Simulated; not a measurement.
**H in Hf**

Computed with DFT r2SCAN, scalar-relativistic, plane waves, PAW.

Cutoff 500 eV; k points 12×12×12 on the computed 3-atom cell (Γ-centred); Gaussian smearing, width 0.10 eV; no spin polarisation for the host; each changed cell takes a mesh and smearing chosen by its own gap and starts from the host's moments or customary ones, or runs without spin. Cells and atoms are relaxed to the nearest stationary point that keeps the symmetry of their start (forces under 0.02 to 0.04 eV/Å, stress under 0.1 to 0.2 GPa); energies are at zero smearing, without zero-point or thermal terms.

Relaxed host (gap on the mesh 0 eV):

```yaml
crystal:
  lattice:
    - [4.97360, 0.00000, 0.00000]
    - [-2.48680, 4.30726, 0.00000]
    - [0.00000, 0.00000, 3.08890]
  atoms:
    - { symbol: Hf, position: [0.66667, 0.33333, 0.50000] }
    - { symbol: Hf, position: [0.33333, 0.66667, 0.50000] }
    - { symbol: Hf, position: [0.00000, 0.00000, 0.00000] }
```

Cases: (1) 3 H in a 1×1×1 repeat of the cell, at (0.000 0.500 0.000), (0.500 0.000 0.000), (0.500 0.500 0.000) in fractions of that repeat, 2.11 Å from the nearest atom of the relaxed host.

The table gives the energy per H taken from half an H2 molecule (negative: uptake is favourable), the swelling and the final surroundings.

| case | formula | energy per H (eV) | ΔV (%) | principal strains (%) | nearest host atoms of the first H | gap (eV) |
| --- | --- | --- | --- | --- | --- | --- |
| 1 | HfH | -0.35 | +6.9 | +4.0 +4.0 -1.2 | 4 (Hf) from 2.14 Å | 0 |

Each ion keeps what symmetry its start has, so a lower place off a symmetric site can be missed, above all for H.

Relaxed structure of case 1:

```
CELL_PARAMETERS angstrom
5.17467 0.00000 0.00000
-2.58734 4.48140 0.00000
0.00000 0.00000 3.05141
ATOMIC_POSITIONS crystal
Hf 0.66667 0.33333 0.50000
Hf 0.33333 0.66667 0.50000
Hf 0.00000 0.00000 0.00000
H 0.00000 0.50000 0.00000
H 0.50000 0.00000 0.00000
H 0.50000 0.50000 0.00000
```

This form of Hf (P6/mmm) lies 0.03 eV/atom over the element's standard state.

Spin-orbit coupling is left out.

Cost: 2 runs of about 4 core-minutes in all, on Intel Xeon Platinum 8259CL (Skylake/Cascade Lake) (shared hosts).